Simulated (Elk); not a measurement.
**AlN under changes of volume**

One of the cells (8.421 Å³/atom); the others are scaled copies at fixed shape and fractional positions:

```xyz
2
Lattice="0.0000 2.0345 2.0345 2.0345 0.0000 2.0345 2.0345 2.0345 0.0000" Properties=species:S:1:pos:R:3 pbc="T T T"
Al    2.0345    2.0345    2.0345
N     0.0000    0.0000    0.0000
```

Measurements of this composition are mostly on another form, of space group No. 186.

| Property | Result |
| --- | --- |
| Program | Elk 11.2.3 (patched build) |
| Functional | revPBE |
| Potentials or basis | APW+lo |
| rgkmax | 8 |
| k mesh | 9 × 9 × 9 |
| Occupations | fermi-dirac, width 0.05 eV |
| Spin | no spin polarisation |

| volume (Å³/atom) | energy over the lowest point (meV/atom) | gap on the mesh (eV) |
| --- | --- | --- |
| 7.916 | 42.18 | 5.37 |
| 8.085 | ? | ? |
| 8.253 | 8.86 | 4.95 |
| 8.421 | 1.67 | 4.76 |
| 8.590 | 0.00 | 4.57 |
| 8.758 | 3.13 | 4.39 |
| 8.927 | 10.86 | 4.21 |

What does the run at 8.085 Å³/atom give?

Energy over the lowest point 22.16 meV/atom; gap on the mesh 5.15 eV.

Worked out: A Birch-Murnaghan fit of order 3 (a polynomial in V^(-2/3)) to the other rows has its minimum at 8.56 Å³/atom with B0 = V·E''(V) = 242 GPa and B' = 4.3. It gives 22.09 meV/atom at 8.085 Å³/atom, against the run's 22.16. A straight line through the other rows of the gap, of slope -9.63 eV per unit of ln V, gives 5.16 eV, against the run's 5.15.

Energies are extrapolated to zero smearing.

Caveats: an odd mesh through Γ misses points on the zone boundary, where band edges often lie; some core charge leaks from the spheres.

Cost: 7 timed runs behind this (revPBE equation of state; inputs of 2 atoms) took 11 s of wall time each, on 4 threads of Arm Neoverse N1. The hosts were shared with other jobs.
